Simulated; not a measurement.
The system is Bi2SO2.

```
Bi S O
1.0
     3.87730    0.00000    0.00000
     0.00000   11.96369    0.00000
     0.00000    0.00000    3.84260
Bi S O
4 2 4
Direct
  0.08066 0.35612 0.00000
  0.91934 0.64388 0.00000
  0.58066 0.14388 0.50000
  0.41934 0.85612 0.50000
  0.50000 0.50000 0.50000
  0.00000 0.00000 0.00000
  0.05900 0.24911 0.50000
  0.94100 0.75089 0.50000
  0.55900 0.25089 0.00000
  0.44100 0.74911 0.00000
```

The cell comes from a database or a generator and needn't be the stable form of this composition.

Base run:

| Item | Value |
| --- | --- |
| Program | unnamed code |
| Functional | LDA |
| Potentials or basis | built-in PAW |
| Cutoff | 420 eV |
| Density cutoff | 1680 eV |
| k mesh | 6 × 2 × 6 |
| Occupations | fixed |
| Spin | no spin polarisation |

Its results: band gap on the k mesh 0.77 eV, indirect (least direct gap 1.09 eV); largest force 0.102 eV/Å.

Question: The run is repeated on the same cell with these changes: functional from LDA to PBE0; level from lda to pbe0. What comes out?

Answer: Band gap on the k mesh 2.17 eV, indirect (least direct gap 2.57 eV); largest force 0.262 eV/Å.

Caveats: spin-orbit coupling is left out, which as a rule narrows the gap of such compounds by several tenths of an eV; the PAW data sets come from PBE, with cores solved anew for the run's functional, which leaves a small shift of forces and pressure.

Not every run made on this cell is shown here.

Wall-clock times with 10 atoms in the input: LDA band structure, 11 s on 2 threads; PBE0 band structure, 2.3 min on one NVIDIA H100 GPU, with 2 threads. They ran on 2 threads of AMD EPYC 7R13 (Zen 3), plus one NVIDIA H100 GPU for one of the runs. This isn't a like-for-like benchmark. The hosts were shared, and the program was a development build.
